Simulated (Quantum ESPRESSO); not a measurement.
Here is a Quantum ESPRESSO 7.5 calculation.

Contents of pw.in:

```
&CONTROL
  calculation = 'vc-relax'
  prefix = 'pwscf'
  outdir = './tmp'
  pseudo_dir = './pseudo'
  tprnfor = .true.
  tstress = .true.
  disk_io = 'low'
  nstep = 40
  forc_conv_thr = 0.0004
  etot_conv_thr = 1d-05
/
&SYSTEM
  ibrav = 0
  A = 4.48164278
  nat = 3
  ntyp = 2
  ecutwfc = 78
  ecutrho = 626
  nbnd = 30
  occupations = 'smearing'
  smearing = 'fd'
  degauss = 0.00367493
/
&ELECTRONS
  conv_thr = 6d-10
  electron_maxstep = 120
  mixing_beta = 0.5
/
&IONS
  ion_dynamics = 'bfgs'
/
&CELL
  cell_dynamics = 'bfgs'
  press = 200
  press_conv_thr = 0.3
/
ATOMIC_SPECIES
Ir   192.2170 ir_pbesol_v1.2.uspp.F.UPF
Sn   118.7100 sn_pbesol_v1.4.uspp.F.UPF
CELL_PARAMETERS alat
   0.0000000000    0.7071067811    0.7071067811
   0.7071067811    0.0000000000    0.7071067811
   0.7071067811    0.7071067811    0.0000000000
ATOMIC_POSITIONS alat
Ir     0.0000000000    0.0000000000    0.0000000000
Sn     1.0606601716    1.0606601716    1.0606601716
Sn     0.3535533905    0.3535533905    0.3535533905
K_POINTS automatic
7 7 7 0 0 0
```

Potentials or basis: GBRV 1.5 PBEsol.

The run is started by

```console
$ OMP_NUM_THREADS=1 mpirun -n 2 pw.x -nk 2 -in pw.in > pw.out
```

**Question.** Predict the relaxed volume.

**Answer.** 18.95 Å³/atom.

**Question.** Estimate the band gap on the k mesh.

**Answer.** None (metal or under the smearing width).

**Question.** What does it give for the space group after relaxing (to 0.05 Å)?

**Answer.** Fm-3m (No. 225).

**Question.** Estimate the relaxed cell.

**Answer.** a = 4.316 Å, b = 4.316 Å, c = 4.316 Å, α = 60.00°, β = 60.00°, γ = 60.00°.

Final structure:
```
Ir Sn
1.0
     0.00000    3.05171    3.05171
     3.05171    0.00000    3.05171
     3.05171    3.05171    0.00000
Ir Sn
1 2
Direct
  0.00000 0.00000 0.00000
  0.75000 0.75000 0.75000
  0.25000 0.25000 0.25000
```

Spin-orbit coupling is left out, which matters for the levels of Ir.

Cost: the PBEsol cell relaxation behind this (3 atoms in its input) took 3.7 min on 2 MPI ranks of Arm Neoverse V1. The host was shared with other jobs, which can slow a run.
